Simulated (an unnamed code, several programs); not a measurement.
Rb₂Te (Fm-3m) from a database structure, relaxed with PBE in the unnamed code (plane waves, PAW): space group Fm-3m (No. 225), cubic; conventional cell a = 8.602 Å, 53.04 Å³ an atom. Rb is surrounded by 4 Te at 3.72 Å; Te is surrounded by 8 Rb at 3.72 Å. The cell was then scaled with its shape and fractional coordinates held. Calculated for a static, non-magnetic cell.

```csv
V (Å³/atom),E (meV/atom)
49.853,7.67
51.444,1.83
53.035,0.00
56.217,6.07
```

Question: Pass a cubic E = c₀ + c₁u + c₂u² + c₃u³, with u = V − 52.637 Å³, through these points.

Answer: c₀ = 0.11, c₁ = -0.562, c₂ = 0.707, c₃ = -0.0238 (meV and Å³).

Question: Where is the minimum, and what bulk modulus follows?

Answer: dE/du = 0 at u = +0.406, so V₀ = 53.04 Å³. B = V₀ d²E/dV² = 53.04 × (2c₂ + 6c₃u) = 53.04 × 1.356 = 72 meV/Å³, and 1 meV/Å³ is 0.16022 GPa: 12 GPa. A third-order Birch-Murnaghan fit to all five points gives 53.05 Å³ and 11 GPa.

Question: Predict the energy and the pressure at the withheld volume, 54.626 Å³.

Answer: With u = +1.989: E ≈ 1.60 meV and P = −dE/dV ≈ -0.32 GPa. The run gives 1.59 meV and, from its stress, -0.31 GPa.

Run times: 5 of the runs behind this (PBE single point; inputs of 3 atoms) took 0.79 to 0.9 s of wall time each (median 0.83 s), on 2 threads of Intel Xeon Platinum 8488C (Sapphire Rapids). The hosts were shared with other jobs. The unnamed code was a development build.
